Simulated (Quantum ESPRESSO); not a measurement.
The system is NbAl3.

```
Nb Al
1.0
    -1.91698    1.91698    4.29245
     1.91698   -1.91698    4.29245
     1.91698    1.91698   -4.29245
Nb Al
1 3
Direct
  0.00000 0.00000 0.00000
  0.25000 0.75000 0.50000
  0.75000 0.25000 0.50000
  0.50000 0.50000 0.00000
```

The cell comes from a database or a generator and needn't be the stable form of this composition.

```yaml
Program: Quantum ESPRESSO 7.5
Task: single point
Functional: PBEsol
Potentials_or_basis: GBRV 1.5 PBEsol
Cutoff: 612 eV
Density_cutoff: 4898 eV
k_mesh: 10 × 10 × 10
Occupations: fermi-dirac, width 0.05 eV
Spin: no spin polarisation
```

On this cell: pressure -1.3 GPa; largest force under 0.003 eV/Å; band gap on the k mesh none (metal or under the smearing width).

The same run follows on a disturbed copy (atoms moved at random, drawn with an rms of 0.05 Å):

```xyz
4
Lattice="-1.9170 1.9170 4.2925 1.9170 -1.9170 4.2925 1.9170 1.9170 -4.2925" Properties=species:S:1:pos:R:3 pbc="T T T"
Nb   -0.0334    0.0396    0.0188
Al    2.0173    0.0549    2.1671
Al    0.0240    1.9186    2.1226
Al    0.0046    0.0717    4.3260
```

Task: What does the disturbed cell give?

Result: The energy (extrapolated to zero smearing) moves by +17.3 meV/atom; pressure -0.8 GPa; largest force 0.791 eV/Å; band gap on the k mesh none (metal or under the smearing width).

Forces on the atoms (eV/Å):
```
Nb   0.705  0.172 -0.237
Al  -0.744 -0.269  0.026
Al   0.211  0.399  0.319
Al  -0.172 -0.303 -0.107
```

Stress tensor (GPa, compression positive):
```
-0.71  0.35  0.27
 0.35 -1.12 -0.20
 0.27 -0.20 -0.56
```

Time and hardware: of two timed runs behind this (PBEsol single point; inputs of 4 atoms), the shorter took 55 s of wall time and the longer 3.7 min, on 2 MPI ranks of Intel Xeon Platinum 8375C (Ice Lake). Launch command of the longer: `OMP_NUM_THREADS=1 mpirun -n 2 pw.x -nk 2 -in pw.in > pw.out`. The hosts were shared with other jobs.
